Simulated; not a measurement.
# Relaxing an invented GeSe structure

Method: DFT PBE, scalar-relativistic, plane waves, PAW. Cutoff 420 eV, Gaussian smearing, Γ-centred meshes. Cell and atoms relax first on a coarse mesh and then on a finer one. In between, the cell is made exact in the group found at 0.06 Å. In metals the finer mesh still leaves noise of several meV/atom or more. The steps can't lower the symmetry of their start. No spin polarisation.

A trial structure of GeSe was built thus: species swapped into a database cell of WC (P-6m2, No. 187), with Ge on the W sites and Se on the C sites. Lengths were set from tabulated atomic sizes, so they are only a guess.

```
Ge Se
1.0
     3.57385    0.00000    0.00000
    -1.78692    3.09504    0.00000
     0.00000    0.00000    3.47930
Ge Se
1 1
Cartesian
  0.0000 0.0000 0.0000
  1.7869 1.0317 1.7397
```

Formation energies are uncorrected and refer to the elements' standard structures at the same level.

Problem. Describe the relaxed structure.

Solution. The symmetry stays P-6m2 (No. 187). The end has the tungsten carbide type. The volume per atom grows by 19.4 %, from 19.2 to 23.0 Å³. The shortest distance goes from 2.70 Å (Ge–Se) to 2.86 Å (Ge–Se). The energy falls by about 0.13 eV/atom (the start's value is from the coarse mesh). Conventional cell: a = 3.801 Å, c = 3.671 Å. Ge is surrounded by 6 Se at 2.86 Å; Se has 6 Ge at 2.86 Å.

```cif
data_structure
_symmetry_space_group_name_H-M 'P-6m2'
_symmetry_Int_Tables_number 187
_cell_length_a 3.8013
_cell_length_b 3.8013
_cell_length_c 3.6710
_cell_angle_alpha 90.000
_cell_angle_beta 90.000
_cell_angle_gamma 120.000
_cell_volume 45.94
loop_
_atom_site_label
_atom_site_type_symbol
_atom_site_symmetry_multiplicity
_atom_site_Wyckoff_symbol
_atom_site_fract_x
_atom_site_fract_y
_atom_site_fract_z
_atom_site_occupancy
Ge1 Ge 1 a 0.00000 0.00000 0.00000 1
Se1 Se 1 f 0.66667 0.33333 0.50000 1
```

Problem. Give its energy and gap.

Solution. The formation energy is −0.05 eV/atom and the gap on the 18×18×16 mesh of the 2-atom cell is 0 eV (a metal).

The last run used Gaussian smearing of 0.10 eV. The reference form of Se is held partly by dispersion forces, which this level lacks. A structure relaxed within its symmetry needn't be a true minimum. In all, the 3 runs took 2.9 min on 1 thread of Intel(R) Xeon(R) Processor @ 2.70GHz, with other jobs on the host. Another cell of GeSe relaxed alike, in Pnma (a cell as deposited in COD), lies 181 meV/atom lower, so this cell isn't the stable form at this level.
